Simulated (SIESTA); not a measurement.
**LaC2 under changes of volume**

One of the cells (16.952 Å³/atom); the others are scaled copies at fixed shape and fractional positions:

```xyz
3
Lattice="-1.9670 1.9670 3.2860 1.9670 -1.9670 3.2860 1.9670 1.9670 -3.2860" Properties=species:S:1:pos:R:3 pbc="T T T"
La    0.0000    0.0000    0.0000
C     0.0000    0.0000    3.9235
C     0.0000    0.0000    2.6485
```

| Property | Result |
| --- | --- |
| Program | SIESTA 5.4.2 |
| Functional | RPBE |
| Potentials or basis | PseudoDojo 0.4 standard (PBE files) |
| Basis | DZP (energy shift 0.003 Ry; two zetas on semicore shells) |
| Grid cutoff | 800 Ry |
| Energy shift | 0.003 Ry |
| k mesh | 7 × 7 × 7 |
| Occupations | fermi-dirac, width 0.05 eV |
| Spin | no spin polarisation |

```csv
volume (Å³/atom),energy over the lowest point (meV/atom),pressure (GPa),largest force (eV/Å)
15.935,128.80,19.9,4.874
16.274,90.73,16.2,4.216
16.613,60.09,12.8,3.595
16.952,?,?,?
17.291,18.74,7.0,2.451
17.630,6.77,4.4,1.927
17.969,0.00,2.1,1.432
```

Problem. What does the run at 16.952 Å³/atom give?

Solution. Energy over the lowest point 36.27 meV/atom; pressure 9.7 GPa; largest force 3.006 eV/Å.

Worked out: A Birch-Murnaghan fit of order 3 (a polynomial in V^(-2/3)) to the other rows has its minimum at 18.30 Å³/atom, just outside them, with B0 = V·E''(V) = 110 GPa and B' = 3.9 at fixed shape and positions, which overstates the stiffness. It gives 36.31 meV/atom at 16.952 Å³/atom, against the run's 36.27, and -dE/dV = 9.7 GPa, against 9.7.

Energies are extrapolated to zero smearing.

Caveats: the potentials were made for another functional, which shifts forces and pressure; the basis of atomic orbitals isn't converged, which shifts pressures, moduli and gaps.

Time and hardware: 7 timed runs behind this (RPBE single point; inputs of 3 atoms) took 1.7 to 2 min of wall time each (median 1.8 min), on one thread of Intel Xeon at 2.7 GHz. Launch command of the longest: `siesta LaC2.fdf > LaC2.out 2>&1`. The hosts were shared with other jobs, which can slow a run.
